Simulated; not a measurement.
Input and command of a calculation (plane waves; scalar-relativistic PAW potentials unless the input names others):

```yaml
crystal:
  lattice:
    - [-1.5440259427, 1.5440259427, 1.5679026326]
    - [1.5440259427, -1.5440259427, 1.5679026326]
    - [1.5440259427, 1.5440259427, -1.5679026326]
  atoms:
    - { symbol: W, position: [0.0, 0.0, 0.0] }
basis:
  ecutwfc: 420
kpoints:
  mp_grid: { grid: [26, 26, 26] }
hamiltonian:
  xc: pbe
scf:
  occupations: { method: gaussian, width: 0.15 }
  NELM: 400
  max_iter: 60
output:
  forces: true
  eigenvalues: true
  stress: true
```

```bash
dft run input.yaml --threads 2 --pin off --max-ram 5120MiB --backend cpu --events-out ev --progress --plain --runs-dir out
```

Question: Will this input run?

Answer: The program refuses it, because of a keyword of another program (scf.NELM: not typed → 400). Without that key it is accepted.

Abridged log:
```
Error: YAML parse error: error: line 16 column 3: unknown field `NELM`, expected one of max_iter, algorithm, n_extra_bands, self_checks, convergence, lower_state_search, omitted_lower_state_checks, lower_solution_reach, mixing, occupations, eigensolver, initial_density, exx
  --> <input>:16:3
   |
14 | scf:
15 |   occupations: { method: gaussian, width: 0.15 }
16 |   NELM: 400
   |   ^ unknown field `NELM`, expected one of max_iter, algorithm, n_extra_bands, self_checks, convergence, lower_state_search, omitted_lower_state_checks, lower_solution_reach, mixing, occupations, eigensolver, initial_density, exx
17 |   max_iter: 60
18 | output:
   |
```